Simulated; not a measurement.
Theory: DFT PBE, scalar-relativistic, plane waves, PAW, and for the lanthanide a 4f-in-core norm-conserving potential. All cells share a 690 eV cutoff and Γ-centred k meshes spaced about 0.3 Å⁻¹ or finer (0.25 for metals, 2π included). No spin polarisation.

Temperature and zero-point effects are left out.

Two relaxed structures of SmAg:

A.

```cif
data_structure
_symmetry_space_group_name_H-M 'R-3m:H'
_symmetry_Int_Tables_number 166
_cell_length_a 6.0442
_cell_length_b 6.0442
_cell_length_c 14.4155
_cell_angle_alpha 90.000
_cell_angle_beta 90.000
_cell_angle_gamma 120.000
_cell_volume 456.08
loop_
_atom_site_label
_atom_site_type_symbol
_atom_site_symmetry_multiplicity
_atom_site_Wyckoff_symbol
_atom_site_fract_x
_atom_site_fract_y
_atom_site_fract_z
_atom_site_occupancy
Sm1 Sm 6 c 0.33333 0.66667 0.29811 1
Sm2 Sm 3 a 0.00000 0.00000 0.00000 1
Ag1 Ag 9 d 0.16667 0.33333 0.83333 1
```

B.

```cif
data_structure
_symmetry_space_group_name_H-M 'Pm-3m'
_symmetry_Int_Tables_number 221
_cell_length_a 3.7016
_cell_length_b 3.7016
_cell_length_c 3.7016
_cell_angle_alpha 90.000
_cell_angle_beta 90.000
_cell_angle_gamma 90.000
_cell_volume 50.72
loop_
_atom_site_label
_atom_site_type_symbol
_atom_site_symmetry_multiplicity
_atom_site_Wyckoff_symbol
_atom_site_fract_x
_atom_site_fract_y
_atom_site_fract_z
_atom_site_occupancy
Sm1 Sm 1 a 0.00000 0.00000 0.00000 1
Ag1 Ag 1 b 0.50000 0.50000 0.50000 1
```

Question: Which form is favoured at zero pressure, and by what margin per atom?

Answer: B is lower, by 175 meV/atom. A has space group R-3m (No. 166), 25.3 Å³/atom and no gap on its mesh; B has the caesium chloride type, space group Pm-3m (No. 221), 25.4 Å³/atom and no gap. Counting all near atoms (those within 1.25 times the shortest distance at each site; a plus sign parts nearer from farther groups; a slash parts the counts of unlike sites), A has Sm 6+6/16, Ag 6+6 and B has Sm 8+6, Ag 8+6. In A, around Sm on a site of symmetry 3m lie 9 Ag at 3.39–3.57 Å and 7 Sm at 3.53–3.79 Å; around Sm on a site of symmetry -3m lie 6 Ag at 2.97 Å and 6 Sm at 3.53 Å; around Ag lie 2 Sm at 2.97 Å, 4 Ag at 3.02 Å and 6 Sm at 3.39–3.57 Å. In B, around Sm lie 8 Ag at 3.21 Å and 6 Sm at 3.70 Å; Ag is surrounded by 8 Sm at 3.21 Å and 6 Ag at 3.70 Å. Both come from trial cells of a structure search. B has the structure into which a cell as deposited in COD relaxes.

With atoms moved at random, B came back. A had no clear such test and can be a saddle point.

The lanthanide is trivalent by construction, without f bands, f moments or other valences.

Wall-clock times, where recorded: PBE cell relaxation (4 runs, 2 to 6 atoms), 22 s to 2.1 min each on one thread; PBE phonon run, 13 min on 3 threads. They ran on Arm Neoverse V2. Launch command of the longest: `dft run input.yaml --threads 3 --pin off --max-ram 8448MiB --backend cpu --events-out ev --progress --plain --runs-dir out`. Each time covers all that its run computed. The hosts were shared with other jobs. The program was a development build.
